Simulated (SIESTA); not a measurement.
Crystal: TaC.

```
CELL_PARAMETERS angstrom
0.00000 2.22300 2.22300
2.22300 0.00000 2.22300
2.22300 2.22300 0.00000
ATOMIC_POSITIONS crystal
Ta 0.00000 0.00000 0.00000
C 0.50000 0.50000 0.50000
```

Base run:

- Program: SIESTA 5.4.2
- Functional: PBE
- Potentials or basis: PseudoDojo 0.4 standard (PBE files)
- Basis: DZP (energy shift 0.003 Ry; two zetas on semicore shells)
- Grid cutoff: 800 Ry
- Energy shift: 0.003 Ry
- k mesh: 10 × 10 × 10
- Occupations: fermi-dirac, width 0.05 eV
- Spin: no spin polarisation

Its results: band gap on the k mesh none (metal or under the smearing width); pressure 10.4 GPa.

Problem. The run is repeated on the same cell with these changes: basis from DZP (energy shift 0.003 Ry; two zetas on semicore shells) to SZ (energy shift 0.003 Ry). What comes out?

Solution. Band gap on the k mesh none (metal or under the smearing width); pressure 6.2 GPa.

Caveats: short orbitals over semicore shells can move pressures by several GPa; the basis of atomic orbitals isn't converged, which shifts pressures, moduli and gaps; the basis has no polarisation orbitals (some runs).

Time and hardware: of two timed runs behind this (PBE single point; inputs of 2 atoms), the shorter took 19 s of wall time and the longer 77 s, on one thread of Arm Neoverse V1. Launch command of the longer: `siesta TaC.fdf > TaC.out 2>&1`. The hosts were shared with other jobs.
